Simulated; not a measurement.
A plane-wave DFT run (scalar-relativistic PAW potentials unless the input names others): input and command.

```yaml
crystal:
  lattice:
    - [-1.8761993853, 1.8761993853, 4.1846711005]
    - [1.8761993853, -1.8761993853, 4.1846711005]
    - [1.8761993853, 1.8761993853, -4.1846711005]
  atoms:
    - { symbol: Ti, position: [0.0, 0.0, 0.0] }
    - { symbol: Al, position: [0.5, 0.5, 0.0] }
    - { symbol: Al, position: [0.75, 0.25, 0.5] }
    - { symbol: Al, position: [0.25, 0.75, 0.5] }
basis:
  ecutwfc: 420
kpoints:
  mp_grid: { grid: [16, 16, 16] }
hamiltonian:
  Xc: pbesol
scf:
  occupations: { method: fermi_dirac, width: 0.15 }
  max_iter: 80
output:
  forces: true
  eigenvalues: true
  stress: true
```

```bash
dft run input.yaml --threads 1 --pin off --max-ram 3072MiB --backend cpu --events-out ev --progress --plain --runs-dir out
```

Task: Will this input run?

Result: The program refuses it, because of a misspelt key (the key hamiltonian.xc typed as Xc). With the key spelt rightly it is accepted.

Abridged log:
```
Error: YAML parse error: error: line 16 column 3: unknown field `Xc`, expected one of xc, dispersion, noncollinear_xc, pseudopotentials, hubbard, deformation_potential_offset, integrals
  --> <input>:16:3
   |
14 |   mp_grid: { grid: [16, 16, 16] }
15 | hamiltonian:
16 |   Xc: pbesol
   |   ^ unknown field `Xc`, expected one of xc, dispersion, noncollinear_xc, pseudopotentials, hubbard, deformation_potential_offset, integrals
17 | scf:
18 |   occupations: { method: fermi_dirac, width: 0.15 }
   |
```